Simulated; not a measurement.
PtS:

```
Pt S
1.0
     3.49446    0.00000    0.00000
     0.00000    3.49446    0.00000
     0.00000    0.00000    6.11629
Pt S
2 2
Direct
  0.00000 0.50000 0.00000
  0.50000 0.00000 0.50000
  0.00000 0.00000 0.25000
  0.00000 0.00000 0.75000
```

The cell comes from a database or a generator and needn't be the stable form of this composition.

Base run:

| Item | Value |
| --- | --- |
| Program | unnamed code |
| Functional | PBEsol |
| Potentials or basis | all-electron LAPW, scalar-relativistic |
| Cutoff | 281 eV |
| Density cutoff | 1124 eV |
| Basis error allowed | 0.002 eV/atom |
| k mesh | 8 × 8 × 5 |
| Occupations | fermi-dirac, width 0.05 eV |
| Spin | no spin polarisation |
| Hubbard terms | Pt d U = 2 eV |

Its results: band gap on the k mesh 0.89 eV, direct; pressure -2.3 GPa.

The run is repeated on the same cell with these changes: hubbard terms from Pt d U = 2 eV to Pt d U = 8 eV. What comes out?

Band gap on the k mesh 1.51 eV, indirect (least direct gap 2.15 eV); pressure 0.4 GPa.

Caveats: U is the effective U less J, on atomic orbitals that reach past the spheres; spin-orbit coupling is left out, which moves the levels of the heavy elements; an odd mesh through Γ misses points on the zone boundary, where band edges often lie.

Not every run made on this cell is shown here.

Timing: of two timed runs behind this (inputs of 4 atoms), the shorter needed 68 s of wall time and the longer 74 s, on 2 threads of Intel Xeon at 2.5 GHz (Skylake/Cascade Lake). Launch command: `dft run input.yaml --threads 2 --pin off --max-ram 8192MiB --backend cpu --events-out ev --progress --plain --runs-dir out`. The hosts were shared with other jobs. The program was a development build.
